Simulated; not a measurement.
# NbN: frozen-core PAW against all-electron methods

```
Nb N
1.0
     2.96700    0.00000    0.00000
    -1.48350    2.56950    0.00000
     0.00000    0.00000    5.53800
Nb N
2 2
Direct
  0.33333 0.66667 0.25000
  0.66667 0.33333 0.75000
  0.00000 0.00000 0.00000
  0.00000 0.00000 0.50000
```

Atoms are numbered in the order listed.

The cell comes from COD entry 1539168, which wasn't checked; take it as a given geometry.

Methods: DFT, LDA, PAW with the program's default frozen-core files, scalar-relativistic; DFT, LDA, all-electron PAW with datasets made for the crystal, scalar-relativistic; DFT, LDA, all-electron LAPW, scalar-relativistic.

For PAW: a Γ-centred 13×13×6 k mesh, Fermi–Dirac smearing of 0.03 eV, cutoff 420 eV, no spin polarisation; the PAW files were made with PBE, and the program remakes their frozen cores for this functional. The crystal-made all-electron datasets (AE datasets) take a cutoff of 360 eV at this cell. LAPW targets a basis error of 0.5 meV/atom. The runs share mesh, smearing and spin set-up. Plane-wave (PAW) pressures include the program's estimate of the Pulay term.

Stress and pressure are positive in compression.

No spin–orbit coupling: at heavy atoms the gradients can be off by tens of per cent for that reason.

In a metal, gradients converge slowly with the k mesh: the values move by tens of per cent from one mesh to another, at times in sign, so only the comparison on one mesh counts.

Levels count from the Fermi level.

| quantity | PAW | AE datasets | LAPW |
| --- | --- | --- | --- |
| pressure (GPa) | -9.49 | -9.44 | -9.45 |
| stress xx (GPa) | -9.11 | -9.04 | -9.04 |
| stress zz (GPa) | -10.25 | -10.25 | -10.25 |
| highest filled level at K (eV) | -0.805 | -0.805 | -0.805 |
| lowest empty level at K (eV) | 1.951 | 1.951 | 1.951 |
| highest filled level at L (eV) | -1.321 | -1.322 | -1.322 |
| lowest empty level at L (eV) | 2.881 | 2.882 | 2.882 |
| highest filled level at Γ (eV) | -1.083 | -1.086 | -1.086 |
| lowest empty level at Γ (eV) | 0.275 | 0.271 | 0.271 |
| largest principal field gradient Vzz at Nb1 (10²¹ V/m²) | ? | 4.15 | – |
| largest principal field gradient Vzz at N3 (10²¹ V/m²) | -0.80 | -0.80 | – |

(1) What belongs in the row "largest principal field gradient Vzz at Nb1 (10²¹ V/m²)", column "PAW"?

Answers

(1) 4.07.

Cost: 3 timed runs behind this (inputs of 4 atoms) took 28 s to 1.9 min of wall time each, on one thread of Arm Neoverse V1. Launch command: `dft run input.yaml --threads 1 --pin off --max-ram 4096MiB --backend cpu --events-out ev --progress --plain --runs-dir out`. The hosts were shared, and the program was a development build.
